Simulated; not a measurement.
The following input was run with an electronic-structure code.

```yaml
crystal:
  lattice:
    - [0.0, 2.024805, 2.024805]
    - [2.024805, 0.0, 2.024805]
    - [2.024805, 2.024805, 0.0]
  atoms:
    - { symbol: Al, position: [0.0, 0.0, 0.0] }
basis:
  ecutwfc: 420
kpoints:
  mp_grid: { grid: [8, 8, 8] }
hamiltonian:
  xc: pbesol
scf:
  occupations: { method: gaussian, width: 0.1 }
output:
  forces: true
  stress: true
  eigenvalues: true
```

Run as
```bash
dft run input.yaml --threads 1 --pin off --max-ram 2560MiB --backend cpu --events-out ev --progress --plain --runs-dir out
```

Level of theory: DFT PBEsol, scalar-relativistic, plane waves, PAW.

Part of what the program printed, abridged (final results; tables in files aren't shown):

```
SCF 1 converged in 6 iterations: F = -524.540993 eV  dr2 = 1.69e-13
SCF converged after 6 iterations
Free energy (F): -524.540993 eV
Harris-Foulkes:  -524.540993 eV  (|F-HF|=1.14e-13)
Internal energy: -524.537865 eV  (E = F + TS)
E sigma→0 (E₀):  -524.539429 eV
Entropy (-TS):   -0.003128 eV (-3.128 meV/atom)
Fermi energy:    7.877429 eV
--- Per-component energies (eV) ---
  E_band       = 10.264627
  E_kinetic    = 22.752203
  E_local      = 9.654611  (includes V_loc(G=0)·N_el)
  E_nonlocal   = 10.340967
  E_hartree    = 0.106846
  E_xc         = -39.352526
  E_vxc        = -29.095000  (∫ρ·V_xc dr)
  E_paw        = -454.696049  (= ΣΔE_a)
  E_vpaw       = -3.601842  (= ΣTr[D̂ρ^β])
  E_aug_tail   = -0.000003  (compensation charges beyond the density's cutoff)
  E_ewald      = -73.363052
  E_core_change = 0.019139  (= ΣΔE_core)
  E_smearing   = -0.003128  (= −TS)
--- Forces (eV/Å), atoms counted from 1 ---
  atom   1  Al     0.00000000     0.00000000     0.00000000
--- Stress (GPa, compression-positive) ---
       -1.926065       0.000000       0.000000
        0.000000      -1.926065       0.000000
        0.000000       0.000000      -1.926065
  P = ⅓ Tr σ = -1.9261 GPa (-19.261 kbar)
--- Band table (eV; the first three rows and the last of 29) ---
  k-point 0: bands = ["-3.2580", "20.3021", "20.3021", "20.3021", "21.8156", "21.8156"]
  k-point 1: bands = ["-2.8358", "16.0738", "19.3850", "19.3850", "22.4472", "23.3145"]
  k-point 2: bands = ["-1.5769", "11.2368", "18.6328", "18.6328", "22.0931", "22.4215"]
  k-point 28: bands = ["6.9877", "6.9877", "7.9847", "8.8918", "23.5034", "23.5034"]
```

The calculation finished and met its thresholds.

It took 0.95 s on 1 thread of Arm Neoverse V1, with other jobs on the host, peak memory 0.23 GiB.

The k mesh is coarse.